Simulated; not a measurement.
GaN: pressure against volume

GaN, P6_3mc, a = 3.183 Å, c = 5.184 Å. The program: r2SCAN, PAW, 500 eV, Γ-centred 12×12×6 mesh on 4 atoms, Gaussian smearing 0.02 eV; no spin polarisation. Shape and atoms are relaxed at each volume; pressure is positive in compression.

| V (Å³/atom) | P (GPa) |
| --- | --- |
| 10.689 | 13.92 |
| 11.030 | 6.41 |
| 11.371 | 0.00 |
| 11.712 | -5.46 |
| 12.053 | ? |

Task: Take V0 = 11.371 Å³/atom, fit the third-order Birch–Murnaghan form to the other rows, and predict the missing pressure.

Result: With the Eulerian strain f = ½[(V0/V)^(2/3) − 1] and y = P/[3f(1 + 2f)^(5/2)], the form is the line y = B0 + 1.5 B0 (B0′ − 4) f. Rows (f, y): 0.02105, 198.8; 0.01025, 198.1; -0.00975, 196.1. Means f = 0.007183, y = 197.67; Σ(Δf)² = 0.0004884, ΣΔfΔy = 0.04357; the slope is their ratio. y = 197.0 + 89.21 f GPa, so B0 = 197.0 GPa and B0′ = 4 + 2 × (89.21)/(3 × 197.0) = 4.30. At V = 12.053, f = -0.01904, y = 195.30 and P = -10.12 GPa. The run gave -10.10 GPa, so the fit is 0.02 GPa too low, a small miss on the scale of the series. The form still works here, 33 % of the fitted range beyond its end.

Wall times with 4 atoms in the input, where recorded: r2SCAN fixed-volume relaxation (4 runs), 33 to 40 s each; r2SCAN cell relaxation, 1.8 min. They ran on one thread of AMD EPYC 7R43 (Zen 3). The times give a sense of scale, and aren't a controlled comparison. The hosts were shared with other jobs. The program was a development build.
